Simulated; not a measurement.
Crystal: Nb2N.

```xyz
3
Lattice="3.1574 0.0000 0.0000 -1.5787 2.7344 0.0000 0.0000 0.0000 4.8567" Properties=species:S:1:pos:R:3 pbc="T T T"
Nb    0.0000    1.8229    3.6308
Nb    1.5787    0.9115    1.2259
N     0.0000    0.0000    2.4283
```

The cell comes from a database or a generator and needn't be the stable form of this composition.

- Program: an electronic-structure code
- Task: relaxation of cell and atoms
- Functional: RPBE
- Dispersion: D4
- Potentials or basis: built-in PAW
- Cutoff: 420 eV (not typed: the program's choice for these potentials)
- k mesh: 10 × 10 × 6
- Occupations: fermi-dirac, width 0.05 eV
- Spin: no spin polarisation

At the start: volume 13.98 Å³/atom.

Q: Where does the relaxation end?

A: It ends after 7 steps and the volume is 13.55 Å³/atom (-3.1 %); space group P-3m1 (No. 164, to 0.05 Å).

The path:
```csv
step,energy change (eV),largest force (eV/Å),volume (Å³)
1,0.0000,0.2247,41.93
2,-0.0290,0.2060,40.91
3,-0.0325,0.0007,40.69
4,-0.0326,0.0019,40.65
5,-0.0311,0.0020,40.65
6,-0.0311,0.0001,40.64
7,-0.0311,0.0001,40.64
```

Final structure:
```
Nb N
1.0
     3.12281    0.00000    0.00000
    -1.56141    2.70444    0.00000
     0.00000    0.00000    4.81247
Nb N
2 1
Direct
  0.33333 0.66667 0.74763
  0.66667 0.33333 0.25237
  0.00000 0.00000 0.50000
```

Caveat: the plane-wave basis is chosen anew once the cell has moved, so the energies of steps on either side of that aren't comparable; pairwise dispersion overbinds metals, which lowers pressure and volume; the PAW data sets come from PBE, with cores solved anew for the run's functional, which leaves a small shift of forces and pressure.

The RPBE+D4 cell relaxation behind this (3 atoms in its input) took 13 s (wall time) on 2 threads of Arm Neoverse V2, with a peak memory of 0.37 GiB. Command: `dft run input.yaml --threads 2 --pin off --max-ram 5632MiB --backend cpu --events-out ev --progress --plain --runs-dir out`. The host was shared with other jobs. The program was a development build.
